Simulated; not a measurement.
Calculated with an electronic-structure code: Ba$_{2}$CaOsO$_{6}$, settings compared

The input file (plane waves):

```yaml
crystal:
  lattice:
    - [0.0, 4.247701, 4.247701]
    - [4.247701, 0.0, 4.247701]
    - [4.247701, 4.247701, 0.0]
  atoms:
    - { symbol: Ba, position: [0.25, 0.25, 0.25] }
    - { symbol: Ba, position: [0.75, 0.75, 0.75] }
    - { symbol: Ca, position: [0.5, 0.5, 0.5] }
    - { symbol: Os, position: [0.0, 0.0, 0.0] }
    - { symbol: O, position: [0.767, 0.233, 0.233] }
    - { symbol: O, position: [0.233, 0.767, 0.233] }
    - { symbol: O, position: [0.233, 0.767, 0.767] }
    - { symbol: O, position: [0.767, 0.233, 0.767] }
    - { symbol: O, position: [0.233, 0.233, 0.767] }
    - { symbol: O, position: [0.767, 0.767, 0.233] }
  symmetry: { tolerance: 0.0003 }
kpoints:
  mp_grid: { grid: [4, 4, 4], shift: [0, 0, 0] }
magnetization:
  spin_polarized: false
scf:
  occupations: { method: fermi_dirac, width: 0.0213 }
hamiltonian:
  pseudopotentials: { kind: paw }
  xc: pbe
basis:
  ecutwfc: 420
output:
  forces: true
  stress: true
  eigenvalues: true
```

Run with:

```bash
dft run input.yaml --threads 1 --pin off --max-ram 2560MiB --backend cpu --events-out ev --progress --plain --runs-dir out
```

Origin of the cell: a database entry, scaled a little.

Output of this run (shortened):

```
SCF iter   1: F=—  HF=-28512.926014 eV  Δρ=1.17e-3  dr2=2.23e-3  defer=2
SCF iter   2: F=—  HF=-28512.928876 eV  Δρ=9.12e-4  dr2=1.26e-3  defer=23
SCF iter   3: F=—  HF=-28512.928904 eV  Δρ=2.68e-4  dr2=1.15e-4  defer=23
SCF iter   4: F=—  HF=-28512.928902 eV  Δρ=8.94e-5  dr2=2.04e-5  defer=23
SCF iter   5: F=—  HF=-28512.929002 eV  Δρ=2.36e-5  dr2=2.78e-6  defer=23
SCF iter   6: F=—  HF=-28512.929001 eV  Δρ=6.90e-6  dr2=1.24e-7  defer=23
SCF iter   7: F=-28512.929001 eV  HF=-28512.929001 eV  Δρ=2.93e-6  dr2=2.15e-8
SCF 1 converged in 7 iterations: F = -28512.929001 eV  dr2 = 2.15e-8
SCF converged after 7 iterations
Free energy (F): -28512.929001 eV
Harris-Foulkes:  -28512.929001 eV  (|F-HF|=8.51e-9)
Internal energy: -28512.909181 eV  (E = F + TS)
E sigma→0 (E₀):  -28512.919091 eV
Entropy (-TS):   -0.019820 eV (-1.982 meV/atom)
Fermi energy:    10.276868 eV
--- Per-component energies (eV) ---
  E_band       = -417.451491
  E_kinetic    = 2216.119805
  E_local      = -5138.136263  (includes V_loc(G=0)·N_el)
  E_nonlocal   = 462.979415
  E_hartree    = 1943.635698
  E_xc         = -1182.639458
  E_vxc        = -1291.027419  (∫ρ·V_xc dr)
  E_paw        = -21266.369345  (= ΣΔE_a)
  E_vpaw       = -554.665385  (= ΣTr[D̂ρ^β])
  E_aug_tail   = 0.014412  (compensation charges beyond the density's cutoff)
  E_ewald      = -5548.513446
  E_smearing   = -0.019820  (= −TS)
  Σ components = -28512.929001   (vs F -28512.929001, Δ=0.00e0)
--- Forces (eV/Å), atoms counted from 1 ---
  atom   1  Ba    -0.000000     0.000000    -0.000000
  atom   2  Ba    -0.000000     0.000000    -0.000000
  atom   3  Ca     0.000000     0.000000    -0.000000
[… 2 lines left out …]
  atom   6  O      0.000000    -1.181474     0.000000
  atom   7  O      1.181474     0.000000     0.000000
  atom   8  O     -0.000000     1.181474     0.000000
  atom   9  O      0.000000     0.000000    -1.181474
  atom  10  O      0.000000    -0.000000     1.181474
  max |Σ_I F_I| component: 4.44e-16 eV/Å
--- Stress (GPa, compression-positive) ---
       -5.319682      -0.000000      -0.000000
       -0.000000      -5.319682      -0.000000
       -0.000000      -0.000000      -5.319682
  P = ⅓ Tr σ = -5.3197 GPa (-53.197 kbar)
```

The same input was run again with these changes:

1. `scf.algorithm` default → direct_min; `magnetization` { spin_polarized: false } → { spin_polarized: true } (starts: small); typed moments: Ba1 0.2, Ba2 0.2, Ca3 0.2, Os4 0.2, O5 0.2, O6 0.2, O7 0.2, O8 0.2, O9 0.2, O10 0.2
2. `scf.algorithm` default → density_mixing
3. `scf.eigensolver.kind` default → davidson
4. `kpoints.mp_grid.shift` [0, 0, 0] → [0.5, 0.5, 0.5]

```tsv
run	end	SCF iterations	P (GPa)	max force component (eV/Å)	gap on mesh (eV)	moment (μB)	ΔE(σ→0) (meV/atom)
base	converged	7	-5.32	1.181	none	–	0
1	converged	12	-4.80	1.138	none	1.97	-13.06
2	converged	7	-5.32	1.181	none	–	0.00
3	converged	6	-5.32	1.181	none	–	0.00
4	converged	7	-5.37	1.191	none	–	-1.84
```

Energies are compared only where functional, datasets, charge and starting cell are the same.

Caveats of the base run: no moments, though an odd count or open d shells may carry them; no spin-orbit coupling, though heavy elements are present; the k mesh is coarse if the cell is a metal.

Run 1: one start, so the magnetic state may not be the lowest.
Run 4: the k mesh keeps only part of the crystal's symmetry.

The base run ran for 3.9 s of wall time on 1 CPU thread(s) of a shared host, from the program's own first density.
